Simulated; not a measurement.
**SbPt: the effect of exact exchange**

SbPt:

```
Pt Sb
1.0
     4.12000    0.00000    0.00000
    -2.06000    3.56802    0.00000
     0.00000    0.00000    5.47000
Pt Sb
2 2
Direct
  0.00000 0.00000 0.50000
  0.00000 0.00000 0.00000
  0.66667 0.33333 0.75000
  0.33333 0.66667 0.25000
```

Alike in all runs:

* Program: an electronic-structure code
* Task: single point
* Functional: HSE06 form with a typed share of exact exchange
* Potentials or basis: built-in PAW
* Cutoff: 420 eV (not typed: the program's choice for these potentials)
* k mesh: 4 × 4 × 3
* Occupations: fermi-dirac, width 0.05 eV
* Spin: no spin polarisation

```tsv
exact exchange	pressure (GPa)
0.25	4.3
0.3	?
0.4	0.3
0.5	-1.8
```

**Question.** What does the run with exact exchange 0.3 give?

**Answer.** Pressure 2.8 GPa.

Worked out: A straight line through the other rows of the pressure, of slope -24.6 GPa per unit of exact exchange, gives 3.0 GPa, against the run's 2.8.

Caveats: all runs use coarse meshes; the PAW data sets come from PBE, with cores solved anew for the run's functional, which leaves a small shift of forces and pressure; the thresholds are loose for stress.

Run times: 4 timed runs behind this (inputs of 4 atoms) needed 38 to 44 s of wall time each, on 2 threads of Intel Xeon at 2.7 GHz. Launch command: `dft run input.yaml --threads 2 --pin off --max-ram 5632MiB --backend cpu --events-out ev --progress --plain --runs-dir out`. The hosts were shared, and the program was a development build.
